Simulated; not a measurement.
# Ge: equation of state with PBE+D4

Ge:

```
Ge
1.0
     0.00000    2.82891    2.82891
     2.82891    0.00000    2.82891
     2.82891    2.82891    0.00000
Ge
2
Direct
  0.75000 0.75000 0.75000
  0.50000 0.50000 0.50000
```

```
Program             : unnamed code
Task                : equation of state
Functional          : PBE
Dispersion          : D4
Potentials or basis : all-electron LAPW, scalar-relativistic
Basis error allowed : 0.001 eV/atom
k mesh              : 8 × 8 × 8
Occupations         : fermi-dirac, width 0.1 eV
Spin                : collinear spin, ferromagnetic start
Starting moments    : [1.0, 0.0] μB
Fixed moment        : 1 μB
```

The equilibrium volume is 25.08 Å³/atom (rough: see the caveat) and the bulk modulus is 47 GPa (rough).

Energy against volume, from the lowest point:
| volume (Å³/atom) | energy (meV/atom) |
| --- | --- |
| 21.281 | 104.52 |
| 21.733 | 76.30 |
| 22.186 | 52.99 |
| 22.639 | 34.09 |
| 23.092 | 19.20 |
| 23.545 | 7.95 |
| 23.997 | 0.00 |

All runs of the series together: 2.8 min on 1 thread of Intel(R) Xeon(R) Platinum 8488C (Sapphire Rapids) (shared host).

Caveat: the minimum lies near or beyond the end of the volumes run; the total moment is fixed, so each spin has its own Fermi level.
